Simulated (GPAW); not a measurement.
# HgS (F-43m) in GPAW: a series of runs

The runs below take HgS through single point, with LDA.

Everything below comes from runs of GPAW 26.7.0. Logs are shortened: lines on timing, memory, paths and dates and some standing lists are left out, and cuts for length are marked. The log counts tension as positive stress, the text compression.

## (1) Starting point

Symmetry: F-43m, No. 216, cubic system. Conventional cell: a = 5.852 Å, b = 5.852 Å, c = 5.852 Å, α = 90.00°, β = 90.00°, γ = 90.00°. Around Hg (site symmetry -43m) lie 4 S at 2.53 Å. S (site symmetry -43m) has 4 Hg at 2.53 Å as nearest neighbours.

Measurements of this composition are mostly on another form, of space group No. 152.

## (2) Single point, LDA (volume scaled by 1.04)

Contents of run.py:

```python
from ase import Atoms
from ase.dft.bandgap import bandgap
from ase.io import write
from ase.units import GPa
from gpaw import GPAW, PW

atoms = Atoms(['Hg', 'S'],
              cell=[[0.0, 2.9643524417, 2.9643524417],
                    [2.9643524417, 0.0, 2.9643524417],
                    [2.9643524417, 2.9643524417, 0.0]],
              scaled_positions=[[0.0, 0.0, 0.0],
                                [0.75, 0.75, 0.75]],
              pbc=True)

calc = GPAW(mode=PW(500),
            xc='LDA',
            kpts={'size': (6, 6, 6), 'gamma': True},
            occupations={'name': 'fermi-dirac', 'width': 0.05},
            nbands=18,
            convergence={'density': 1e-05, 'energy': 1e-05},
            maxiter=80,
            txt='gpaw.txt')
atoms.calc = calc
energy = atoms.get_potential_energy()
forces = atoms.get_forces()
stress = atoms.get_stress()
calc.write('gs.gpw')
write('result.traj', atoms)
print(f'Energy: {energy:.6f} eV')
print('Forces (eV/A):')
print(forces.round(4))
print('Stress (GPa):', (stress / GPa).round(3))
print('Fermi level:', round(calc.get_fermi_level(), 4), 'eV')
print(f'Gap: {bandgap(calc)[0]:.4f} eV, direct: {bandgap(calc, direct=True)[0]:.4f} eV')
```

Potentials or basis: the program's PAW data sets (release 1.2.1) made for this functional, pw.

Run with:

```console
$ OMP_NUM_THREADS=1 python run.py
```

gpaw.txt:

```text
__  _  _
 | _ |_)|_||  |
 |__||  | ||/\| - 26.7.0

Input parameters:
  mode=PW(ecut=500.0),
  convergence={'density': 1e-05, 'energy': 1e-05},
  kpts=MonkhorstPack(size=(6, 6, 6), gamma=True),
  maxiter=80,
  nbands=18,
  occupations=Occupations(name='fermi-dirac', width=0.05),
  xc=XC(name='LDA')

Diagonalizing LCAO Hamiltonian
Converting LCAO to pw mode

                     S

       Hg

Atoms  # Å, Bohr magnetons
|   | symbol |        x |        y |        z |    initial magnetic moments |
|---|--------|----------|----------|----------|-----------------------------|
| 0 |     Hg | 0.000000 | 0.000000 | 0.000000 | ( 0.0000,  0.0000,  0.0000) |
| 1 |      S | 4.446529 | 4.446529 | 4.446529 | ( 0.0000,  0.0000,  0.0000) |

Unit cell  # Å
| periodic |        x |        y |        z |  lengths |    angles |
|----------|----------|----------|----------|----------|-----------|
|      yes | 0.000000 | 2.964352 | 2.964352 | 4.192227 | 60.000000 |
|      yes | 2.964352 | 0.000000 | 2.964352 | 4.192227 | 60.000000 |
|      yes | 2.964352 | 2.964352 | 0.000000 | 4.192227 | 60.000000 |

Number of symmetries: 24
Symmetry operations  # r_c * U_cc + t_c -> r_c
|    | kind |            matrix            |
|----|------|------------------------------|
|  0 |  E   |  1, 0, 0,  0, 1, 0,  0, 0, 1 |
|  1 |  σ   |  1, 0, 0,  0, 0, 1,  0, 1, 0 |
|  2 |  σ   |  1, 0,-1,  0, 1,-1,  0, 0,-1 |
|  3 |  C3  |  1, 0,-1,  0, 0,-1,  0, 1,-1 |
|  4 |  C3  |  1,-1, 0,  0,-1, 1,  0,-1, 0 |
|  5 |  σ   |  1,-1, 0,  0,-1, 0,  0,-1, 1 |
|  6 |  σ   |  0, 1, 0,  1, 0, 0,  0, 0, 1 |
|  7 |  C3  |  0, 1, 0,  0, 0, 1,  1, 0, 0 |
|  8 |  C2  |  0, 1,-1,  1, 0,-1,  0, 0,-1 |
|  9 |  S4  |  0, 1,-1,  0, 0,-1,  1, 0,-1 |
| 10 |  C3  |  0, 0, 1,  1, 0, 0,  0, 1, 0 |
| 11 |  σ   |  0, 0, 1,  0, 1, 0,  1, 0, 0 |
| 12 |  S4  |  0, 0,-1,  1, 0,-1,  0, 1,-1 |
| 13 |  C3  |  0, 0,-1,  0, 1,-1,  1, 0,-1 |
| 14 |  S4  |  0,-1, 1,  1,-1, 0,  0,-1, 0 |
| 15 |  C2  |  0,-1, 1,  0,-1, 0,  1,-1, 0 |
| 16 |  C3  |  0,-1, 0,  1,-1, 0,  0,-1, 1 |
| 17 |  S4  |  0,-1, 0,  0,-1, 1,  1,-1, 0 |
| 18 |  S4  | -1, 1, 0, -1, 0, 1, -1, 0, 0 |
| 19 |  C3  | -1, 1, 0, -1, 0, 0, -1, 0, 1 |
| 20 |  C3  | -1, 0, 1, -1, 1, 0, -1, 0, 0 |
| 21 |  S4  | -1, 0, 1, -1, 0, 0, -1, 1, 0 |
| 22 |  σ   | -1, 0, 0, -1, 1, 0, -1, 0, 1 |
| 23 |  C2  | -1, 0, 0, -1, 0, 1, -1, 1, 0 |

BZ-sampling:
  Number of BZ points: 216
  Number of IBZ points: 16

  Monkhorst-Pack size: [6, 6, 6]
  Monkhorst-Pack shift: [0.08333333333333333, 0.08333333333333333, 0.08333333333333333]

K-points  # in reciprocal-cell coordinates
|     |                                coordinates |     weight |
|-----|--------------------------------------------|------------|
|   0 | (  0.00000000,   0.00000000,   0.00000000) | 0.00462963 |
|   1 | (  0.16666667,   0.16666667,   0.00000000) | 0.02777778 |
|   2 | (  0.16666667,   0.16666667,   0.16666667) | 0.03703704 |
|   3 | (  0.33333333,   0.16666667,   0.16666667) | 0.05555556 |
|   4 | (  0.33333333,   0.33333333,  -0.33333333) | 0.05555556 |
|   5 | (  0.33333333,   0.33333333,   0.00000000) | 0.02777778 |
|   6 | (  0.33333333,   0.33333333,   0.16666667) | 0.11111111 |
|   7 | (  0.33333333,   0.33333333,   0.33333333) | 0.03703704 |
|   8 | (  0.50000000,   0.33333333,  -0.33333333) | 0.11111111 |
|   9 | (  0.50000000,   0.33333333,  -0.16666667) | 0.05555556 |
| ... |                                            |            |
|  15 | (  0.50000000,   0.50000000,   0.50000000) | 0.01851852 |

Plane wave coefficients: 1363
Cutoff: 500.0 eV

Spin-components: 1 (collinear spins)
Bands:           18
Projectors:      11
Spin-degeneracy: 2
Datatype:        complex128

Density:
  Valence electrons: 24.0
  Components: 1
  Grid points: [24 24 24]
  Charge: 0.0  # |e|

Potential:
  Grid points: [24 24 24]

species:
  Hg:
    name:    Mercury
    Z:       80.0
    valence: 18
    core:    62
    charge:  0.0  # [|e|]
    compensation charges:
      type: gauss
      rc: 0.41  # [Å]
      lmax: 2
    cutoffs:
      filter: 2.17  # [Å]
      core: 2.06  # [Å]
    projectors
    | kind |    occ | energy [eV] | rcut [Å] |
    |------|--------|-------------|----------|
    |   6s |  2.000 |      -7.094 |    1.307 |
    |   5p |  6.000 |     -66.817 |    1.291 |
    |   6p |  0.000 |      -1.195 |    1.291 |
    |   5d | 10.000 |     -10.099 |    1.302 |
    |    s |        |      20.118 |    1.307 |
    |    d |        |      17.112 |    1.302 |

    Using partial waves for Hg as LCAO basis

  S:
    name:    Sulfur
    Z:       16.0
    valence: 6
    core:    10
    charge:  0.0  # [|e|]
    compensation charges:
      type: gauss
      rc: 0.24  # [Å]
      lmax: 2
    cutoffs:
      filter: 1.77  # [Å]
      core: 1.66  # [Å]
    projectors
    | kind |    occ | energy [eV] | rcut [Å] |
    |------|--------|-------------|----------|
    |   3s |  2.000 |     -17.278 |    0.974 |
    |   3p |  4.000 |      -7.106 |    0.979 |
    |    s |        |       9.933 |    0.974 |
    |    p |        |      20.105 |    0.979 |
    |    d |        |       0.000 |    0.900 |

    Using partial waves for S as LCAO basis

Reference energy: -543689.545023  # eV

eigensolver:
  PPCG
  Converge bands: occupied
  niter=2

density mixing:
  MSR1-Mixer
  Pratt-step length: 0.05
  Maximum mixing coefficient: 0.75
  Old densities: 10
  SVD Regularization: 0.005
  Good broyden scale: 1.0
  Trust region scale: 1.0
  Backstep threshold: 4.0
  History deletion threshold: 6.0
  Fourier metric: weight=20.0, sigma=0.015

occupation numbers:
  Fermi-Dirac:
    width: 0.0500  # eV

poisson solver:
  ecut: 4000.0  # eV

xc functional:
  name: None

convergence criteria:
- Maximum integral of absolute [dens]ity change: 1e-05 electrons / valence electron
- Maximum [total energy] change in last 3 cyles: 1e-05 eV / valence electron
- Maximum integral of absolute [eigenst]ate change: 4e-08 eV^2 / valence electron
maximum number of iterations: 80

SCF iterations
|iter     | |      energy | eigst |  dens |
|---------|-|-------------|-------|-------|
|iter:   1| |   -7.056865 | -0.15 |       |
|iter:   2| |   -6.978987 | -1.94 | -1.33 |
|iter:   3| |   -6.743379 | -1.72 | -1.37 |
|iter:   4| |   -6.750938 | -2.68 | -1.89 |
|iter:   5| |   -6.754619 | -3.39 | -2.27 |
|iter:   6| |   -6.754934 | -4.81 | -3.13 |
|iter:   7| |   -6.754977 | -5.41 | -3.57 |
|iter:   8| |   -6.754978c| -7.07 | -4.31 |
|iter:   9| |   -6.754978c| -7.57c| -4.91 |
|iter:  10| |   -6.754978c| -8.07c| -5.94c|

Converged in 10 steps
Energy contributions relative to reference atoms: (reference = -543689.545023)

Energy contributions:
  Kinetic:          26.741955
  Coulomb:         -22.195790
  Zero:             -2.215575
  External:          0.000000
  Xc:               -9.085044
  Entropy:          -0.001046
  Spinorbit:         0.000000
  ----------------------------
  Free energy:      -6.755501
  Extrapolated:     -6.754978

dipole moment: (-17.654952, -17.654952, -17.654952)  # |e|*Ang

Fermi level: 3.678
Eigenvalues  # (at kpt = [0.000, 0.000, 0.000])
| band index |      eig [eV] | occ [0-2] |
|------------|---------------|-----------|
|          0 |       -59.064 |     2.000 |
|        ... |               |           |
|          5 |        -3.355 |     2.000 |
|          6 |        -3.355 |     2.000 |
|          7 |        -2.545 |     2.000 |
|          8 |        -2.545 |     2.000 |
|          9 |         3.013 |     2.000 |
|         10 |         3.639 |     1.372 |
|         11 |         3.639 |     1.372 |
|         12 |         3.639 |     1.372 |
|         13 |         9.548 |     0.000 |
|         14 |         9.548 |     0.000 |
|         15 |         9.548 |     0.000 |
|         16 |        13.195 |     0.000 |
|         17 |        14.999 |     0.000 |

No gap
No difference between direct/indirect transitions

Forces  # eV/Ang
|        x |        y |        z |
|----------|----------|----------|
| -0.00000 | -0.00000 |  0.00000 |  # Hg   0
|  0.00000 | -0.00000 | -0.00000 |  # S    1

Stress tensor  # eV/Ang^3
|        x |        y |        z |
|----------|----------|----------|
| 0.019487 | 0.000000 | 0.000000 |
| 0.000000 | 0.019487 | 0.000000 |
| 0.000000 | 0.000000 | 0.019487 |

# Writing to gs.gpw (mode='')
```

Run time: 11 s. Hardware: 1 thread of Arm Neoverse V1, shared host; peak memory 0.14 GiB.

What came out:

* Free energy: -6.7555 eV
* Pressure: -3.1 GPa
* Band gap on the k mesh: none (metal or under the smearing width)

Levels at points of the mesh, in eV from the Fermi level:
```csv
k point,band 9,band 10,band 11,band 12,band 13,band 14
"(0.00, 0.00, 0.00)",-6.22,-0.67,-0.04,-0.04,-0.04,5.87
"(0.50, 0.50, 0.00)",-5.82,-4.78,-2.25,-2.25,3.09,3.23
"(0.50, 0.50, 0.50)",-5.84,-5.34,-0.96,-0.96,1.44,6.56
```

Caveat: the cutoff is short for stress and forces, so pressures can be off by a GPa or more. The run has no spin-orbit coupling, so splittings on Hg are missing.

## (3) Single point, LDA

run.py, as its differences from that of step 2:

```diff
@@ -7,5 +7,5 @@
 atoms = Atoms(['Hg', 'S'],
-              cell=[[0.0, 2.9643524417, 2.9643524417],
-                    [2.9643524417, 0.0, 2.9643524417],
-                    [2.9643524417, 2.9643524417, 0.0]],
+              cell=[[0.0, 2.92585, 2.92585],
+                    [2.92585, 0.0, 2.92585],
+                    [2.92585, 2.92585, 0.0]],
               scaled_positions=[[0.0, 0.0, 0.0],
@@ -14,3 +14,3 @@
 
-calc = GPAW(mode=PW(500),
+calc = GPAW(mode=PW(400),
             xc='LDA',
@@ -18,3 +18,4 @@
             occupations={'name': 'fermi-dirac', 'width': 0.05},
-            nbands=18,
+            setups={'S': 'v3'},
+            nbands=-9,
             convergence={'density': 1e-05, 'energy': 1e-05},
```

Potentials or basis: the program's PAW data sets (release 1.2.1) made for this functional, newer versions, pw.

Run with:

```console
$ OMP_NUM_THREADS=1 python run.py
```

Run time: 5.3 s. Hardware: 1 thread of Intel Xeon Platinum 8488C (Sapphire Rapids), shared host; peak memory 0.14 GiB.

These settings aren't checked as converged: the numbers below hold their error.

Results:

```yaml
Free_energy: -6.7027 eV
Pressure: -2.2 GPa
Band_gap_on_the_k_mesh: none (metal or under the smearing width)
```

Caveat: the cutoff is short for stress and forces, so pressures can be off by a GPa or more.
